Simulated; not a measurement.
ZrGeSe:

```
Zr Se Ge
1.0
     3.69000    0.00000    0.00000
     0.00000    3.69000    0.00000
     0.00000    0.00000    8.24000
Zr Se Ge
2 2 2
Cartesian
  1.8450 0.0000 6.0317
  0.0000 1.8450 2.2083
  1.8450 0.0000 3.1477
  0.0000 1.8450 5.0923
  1.8450 1.8450 0.0000
  0.0000 0.0000 0.0000
```

* Program: an electronic-structure code
* Task: relaxation of cell and atoms
* Functional: r2SCAN
* Potentials or basis: built-in PAW
* Cutoff: 500 eV (not typed: the program's choice for these potentials)
* k mesh: 7 × 7 × 4
* Occupations: fermi-dirac, width 0.05 eV
* Spin: no spin polarisation

At the start: volume 18.70 Å³/atom.

**Question.** Where does the relaxation end?

**Answer.** It ends after 6 steps and the volume is 19.28 Å³/atom (+3.1 %); space group P4/nmm (No. 129, to 0.05 Å).

The path:
| step | energy change (eV) | largest force (eV/Å) | volume (Å³) |
| --- | --- | --- | --- |
| 1 | 0.0000 | 0.5589 | 112.20 |
| 2 | -0.0620 | 0.0659 | 116.04 |
| 3 | -0.0625 | 0.1001 | 115.66 |
| 4 | -0.0634 | 0.0414 | 115.57 |
| 5 | -0.0637 | 0.0016 | 115.66 |
| 6 | -0.0649 | 0.0015 | 115.66 |

Final structure:
```
Zr Se Ge
1.0
     3.72445    0.00000    0.00000
     0.00000    3.72445    0.00000
     0.00000    0.00000    8.33806
Zr Se Ge
2 2 2
Direct
  0.50000 0.00000 0.73804
  0.00000 0.50000 0.26196
  0.50000 0.00000 0.37788
  0.00000 0.50000 0.62212
  0.50000 0.50000 0.00000
  0.00000 0.00000 0.00000
```

Caveat: the plane-wave basis is chosen anew once the cell has moved, so the energies of steps on either side of that aren't comparable; the PAW data sets come from PBE, with cores solved anew for the run's functional, which leaves a small shift of forces and pressure.

The r2SCAN cell relaxation behind this (6 atoms in its input) needed 2.1 min of wall time on 2 threads of Arm Neoverse V1, with a peak memory of 0.76 GiB. Command: `dft run input.yaml --threads 2 --pin off --max-ram 5632MiB --backend cpu --events-out ev --progress --plain --runs-dir out`. The host was shared, and the program was a development build.
